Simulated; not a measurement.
Runs of the program on NbTe2. It takes space group P-3m1 (No. 164, trigonal). The conventional cell has a = 3.720 Å, b = 3.720 Å, c = 7.148 Å, α = 90.00°, β = 90.00°, γ = 120.00°. Around Te (site symmetry 3m) lie 3 Nb at 2.81 Å. Nb (site symmetry -3m) is surrounded by 6 Te at 2.81 Å. Measurements of this composition are mostly on another form, of space group No. 12.

```csv
task,level,spin,cell,k mesh,cutoff (eV),points for each segment of the path,gap on the mesh (eV),pressure (GPa),relaxed volume (Å³/atom),largest force (eV/Å)
relaxation of cell and atoms,LDA,off,relaxed,8 × 8 × 4,420,-,none,0.0,24.86,-
relaxation of cell and atoms,PBEsol,off,relaxed,8 × 8 × 4,420,-,none,0.0,25.59,-
band structure,r2SCAN,"SOC, no magnetisation",as given,6 × 6 × 3,500,14,none,-0.6,-,(c)
band structure,LDA,"SOC, no magnetisation",as given,6 × 6 × 3,420,14,none,(b),-,(a)
band structure,PBEsol,off,as given,8 × 8 × 4,420,14,none,-3.5,-,0.13
band structure,LDA,off,as given,8 × 8 × 4,420,14,none,-5.1,-,0.31
```

Alike in all rows: potentials or basis built-in PAW; smearing fermi-dirac 0.05 eV.

Fill in the values left out.

(a) 0.30; (b) -5.0; (c) 0.08.

Caveats: the PAW data sets come from PBE, with cores solved anew for the run's functional, which leaves a small shift of forces and pressure; the plane-wave basis is chosen anew once the cell has moved, so the energies of steps on either side of that aren't comparable (some runs); this functional lacks dispersion, which binds the layers, so the pressure and a relaxed spacing across them are unreliable (some runs); spin-orbit coupling is left out, which moves the levels of the heavy elements (some runs).

A k mesh can miss the band edges, and rows without SOC leave out spin-orbit coupling on Nb, Te.

A gap of «none» marks a metal or a gap under the smearing width.

Runs at the PBE level aren't shown here.

Wall times with 3 atoms in the input: PBEsol band structure, 22 s; LDA band structure, 25 s; LDA cell relaxation, 78 s; PBEsol cell relaxation, 90 s; LDA band structure with spin-orbit coupling, 3.5 min; r2SCAN band structure with spin-orbit coupling, 5.6 min. They ran on 2 threads of AMD EPYC (Zen 3). Launch command: `dft run input.yaml --threads 2 --pin off --max-ram 5632MiB --backend cpu --events-out ev --progress --plain --runs-dir out`. Each time covers all that its run computed. The hosts were shared, so the times are rough. The program was a development build.
